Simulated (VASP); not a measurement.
Wanted: the native input for a VASP 6.6.1 run.

```
Task                   : single point
Functional             : PBE
Potentials or basis    : VASP PAW PBE potentials, release 64 (K_sv, S)
Cutoff                 : 520 eV
k mesh                 : 6 × 6 × 6
Occupations            : fermi-dirac, width 0.05 eV
Spin                   : no spin polarisation
Further INCAR settings : ALGO = Normal; EDIFF = 1e-07; NBANDS = 19
```

The structure of K2S lies in POSCAR:

```
K2S
1.0
    0.0000000000      3.7069394613      3.7069394613
    3.7069394613      0.0000000000      3.7069394613
    3.7069394613      3.7069394613      0.0000000000
K S
2 1
Direct
    0.2558250000      0.2388360000      0.2585610000
    0.7480630000      0.7526080000      0.7573620000
   -0.0087930000      0.0133540000      0.0018330000
```

The cell is a database's computed one.

The cell isn't the ideal one: atoms moved at random, drawn with an rms of 0.05 Å.

The input as run:

INCAR

```
ALGO = Normal
EDIFF = 1E-7
ENCUT = 520
GGA = PE
ISIF = 2
ISMEAR = -1
LASPH = True
LCHARG = False
LREAL = False
LWAVE = False
NBANDS = 19
NELM = 80
PREC = Accurate
SIGMA = 0.05
```

KPOINTS

```
k-points
0
Gamma
  6 6 6
```

Potentials or basis: VASP PAW PBE potentials, release 64 (K_sv, S).

Launch:

```bash
$ cat potpaw_PBE.64/K_sv/POTCAR potpaw_PBE.64/S/POTCAR > POTCAR
$ mpirun -np 1 vasp_std > vasp.out
```

Results of the run:

The pressure is 0.5 GPa. The largest force is 0.166 eV/Å and the band gap on the k mesh is 2.36 eV, indirect (least direct gap 2.55 eV).

Wall time 7.2 min on 1 thread of Intel(R) Xeon(R) Platinum 8488C (Sapphire Rapids), with other jobs on the host, peak memory 0.36 GiB.
